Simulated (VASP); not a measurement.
Set up this calculation in VASP 6.6.1, as the native input.

| Item | Value |
| --- | --- |
| Task | single point |
| Functional | PBE |
| Potentials or basis | VASP PAW PBE potentials, release 64 (P_h, B_h) |
| Cutoff | 1400 eV |
| k mesh | 12 × 12 × 6 |
| Occupations | gaussian, width 0.02 eV |
| Spin | no spin polarisation |
| Further INCAR settings | ADDGRID = False; ALGO = Normal; EDIFF = 1e-08 |

The structure of BP lies in POSCAR:

```
BP
1.0
    3.1883156361      0.0000000000      0.0000000000
   -1.5941578181      2.7611623362      0.0000000000
    0.0000000000      0.0000000000      5.2900735300
P B
2 2
Direct
    0.3333333333      0.6666666667      0.3745926600
    0.6666666667      0.3333333333      0.8745926600
    0.3333333333      0.6666666667      0.0004073400
    0.6666666667      0.3333333333      0.5004073400
```

Measurements of this composition are mostly on another form, of space group No. 216.

These files were run (other wordings do the same):

INCAR

```
SYSTEM = BP
PREC     = Accurate       ! precision mode
ENCUT    = 1400           ! plane-wave cutoff, eV
EDIFF    = 1E-8           ! SCF threshold, eV
ISMEAR   = 0              ! smearing method
SIGMA    = 0.02           ! smearing width, eV
LREAL    = .FALSE.        ! projectors in reciprocal space
LASPH    = .TRUE.         ! aspherical terms in the spheres
NELM     = 100            ! most SCF steps
ALGO     = Normal         ! electronic algorithm
ISIF     = 2              ! what is computed and relaxed
LWAVE    = .FALSE.        ! write WAVECAR
LCHARG   = .FALSE.        ! write CHGCAR
GGA      = PE             ! functional
ADDGRID  = .FALSE.
```

KPOINTS

```
Automatic mesh
0
G
  12 12 6
  0 0 0
```

Potentials or basis: VASP PAW PBE potentials, release 64 (P_h, B_h).

The run is started by

```console
$ cat potpaw_PBE.64/P_h/POTCAR potpaw_PBE.64/B_h/POTCAR > POTCAR
$ mpirun -np 1 vasp_std > vasp.out
```

Results of the run:

| Property | Result |
| --- | --- |
| Pressure | 1.5 GPa |
| Largest force | 0.004 eV/Å |
| Band gap on the k mesh | 1.03 eV, indirect (least direct gap 2.75 eV) |

Wall time 5 min on 1 thread of Intel(R) Xeon(R) Platinum 8375C CPU @ 2.90GHz (Ice Lake), with other jobs on the host, peak memory 0.41 GiB.
